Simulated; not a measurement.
Runs of the program on Bi2Se3 (Paraguanajuatite). Symmetry: R-3m, No. 166, trigonal system. The conventional cell has a = 4.143 Å, b = 4.143 Å, c = 28.636 Å, α = 90.00°, β = 90.00°, γ = 120.00°. Bi (site symmetry 3m) has 6 Se at 2.85 to 3.07 Å as nearest neighbours. Se (site symmetry 3m) is surrounded by 3 Bi at 2.85 Å. Se (site symmetry -3m) has 6 Bi at 3.07 Å as nearest neighbours.

```csv
task,level,potentials or basis,cell,k mesh,cutoff (eV),points for each segment of the path,mesh quality,gap on the mesh (eV),pressure (GPa),relaxed volume (Å³/atom),largest force (eV/Å)
band structure,LDA,JTH PAW LDA,as given,8 × 8 × 8,1800,14,not flagged,0.10,(b),-,0.12
relaxation of cell and atoms,rPW86-PBE+rVV10,built-in PAW,relaxed,8 × 8 × 8,420,-,not flagged,0.12,0.0,29.94,-
single point,PBE,built-in PAW,as given,3 × 3 × 3,420,-,coarse,(c),2.5,-,(a)
relaxation of cell and atoms,BLYP,built-in PAW,relaxed,8 × 8 × 8,420,-,not flagged,0.83,0.0,43.29,-
relaxation of cell and atoms,PBEsol,built-in PAW,relaxed,8 × 8 × 8,420,-,not flagged,-,0.0,28.16,-
```

Alike in all rows: no spin polarisation; smearing fermi-dirac 0.05 eV.

**Question.** Fill in the values left out.

**Answer.** (a) 0.10; (b) -1.9; (c) 0.24.

Caveats: some runs use coarse meshes; spin-orbit coupling is left out, which as a rule narrows the gap of such compounds by several tenths of an eV (some runs); the plane-wave basis is chosen anew once the cell has moved, so the energies of steps on either side of that aren't comparable (some runs); the PAW data sets come from PBE, with cores solved anew for the run's functional, which leaves a small shift of forces and pressure (some runs); odd divisions of the mesh miss points on the zone boundary, where band edges often lie, so the gap on the mesh can be too wide (some runs); the volume moved by over 15 % (some runs); the volume moved by +53 % from the deposited cell, more than functionals usually miss (some runs); spin-orbit coupling is left out, which moves the levels of the heavy elements (some runs).

A k mesh can miss the band edges, and the runs leave out spin-orbit coupling on Bi, Se.

The runs don't all hold the same shells in valence.

Cost: 5 timed runs behind this (inputs of 5 atoms) needed 1.1 s to 4.3 min of wall time each (median 60 s), on 2 threads of AMD EPYC 7B13 (Zen 3). Of these: PBE single point, 1.1 s; PBEsol cell relaxation, 30 s; LDA band structure, 87 s; BLYP cell relaxation, 4.3 min. Launch command: `dft run input.yaml --threads 2 --pin off --max-ram 5120MiB --backend cpu --events-out ev --progress --plain --runs-dir out`. Each time covers all that its run computed. The hosts were shared, so the times are rough. The program was a development build.
